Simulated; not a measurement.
From band curvature to drive current

Plane-wave DFT, PBEsol, scalar-relativistic PAW potentials, cutoff 420 eV, no spin-orbit coupling; no spin polarisation. Relaxed crystals whose conduction band edge is a single valley at Γ; masses by central differences along the Cartesian axes of the standard setting. A star marks a structure that wasn't matched here to a measured phase, so it may never have been made and needn't be stable; unstarred phases aren't always the most stable ones.

| crystal | gap (eV) | gap kind | m_x | m_y | m_z (mₑ) |
| --- | --- | --- | --- | --- | --- |
| ZnSe (F-43m) | 1.24 | direct | 0.0923 | 0.0923 | 0.0923 |
| AlIn₂N₃ (Cmc2_1)* | 0.95 | direct | 0.121 | 0.124 | 0.124 |
| AlGa₃N₄ (P-43m)* | 2.29 | direct | 0.205 | 0.205 | 0.205 |
| GaN (P6_3mc) | 1.88 | direct | 0.173 | 0.173 | 0.156 |
| SiS₂ (I-42d) | 2.90 | indirect | 0.595 | 0.595 | 0.369 |

Take a film 7 nm thick, normal along z, current along x, at 300 K. Work out the injection velocity, the density-of-states capacitance and the confinement shift.

For a non-degenerate gas v_T = √(2k_BT/πm_x) = 5.38×10⁶ cm/s ÷ √(m_x/mₑ); one valley with both spins has C_Q = e²√(m_x m_y)/πħ² = 66.9 μF/cm² × √(m_x m_y)/mₑ; hard walls lift the first subband by ħ²π²/(2m_z t²) = 376 meV nm² ÷ (t² m_z/mₑ).
| crystal | v_T (10⁷ cm/s) | C_Q (μF/cm²) | shift (meV) |
| --- | --- | --- | --- |
| ZnSe (F-43m) | 1.77 | 6.2 | 83 |
| AlIn₂N₃ (Cmc2_1)* | 1.55 | 8.2 | 62 |
| AlGa₃N₄ (P-43m)* | 1.19 | 13.7 | 37 |
| GaN (P6_3mc) | 1.29 | 11.6 | 49 |
| SiS₂ (I-42d) | 0.70 | 39.8 | 21 |

With a gate oxide of 1 nm equivalent thickness (3.45 μF/cm²), which gives the most current per gate overdrive in the ballistic limit?

The gate capacitance is the series value C_G = 1/(1/C_ox + 1/C_Q), and the current goes as C_G v_T: ZnSe (F-43m) 1.00, AlIn₂N₃ (Cmc2_1)* 0.96, GaN (P6_3mc) 0.88, AlGa₃N₄ (P-43m)* 0.84, SiS₂ (I-42d) 0.56 (relative). For an isotropic mass C_G v_T peaks where C_Q = C_ox, at about 0.05 mₑ. This measure doesn't part those within 10 % of the top value: ZnSe (F-43m), AlIn₂N₃ (Cmc2_1)*. C_Q is the degenerate value and v_T the non-degenerate one; at high drain bias only forward-going states fill, which halves C_Q, while degeneracy raises the velocity, so values within about 10 % of each other aren't ranked. Scattering and the charge centroid are left out, and so are side valleys, which confinement lifts less and can make the lowest. Where the shift is under 25 meV (SiS₂ (I-42d)) higher subbands (the second lies three shifts above the first) fill in part at 300 K, so C_Q is larger than given. Semilocal functionals give gaps too small and so, as a rule, masses too light.

Cost: about 14 core-minutes for the runs cited, on Arm Neoverse V2, Intel Xeon 6975P-C (Granite Rapids), Arm Neoverse N1 and other processors (shared hosts).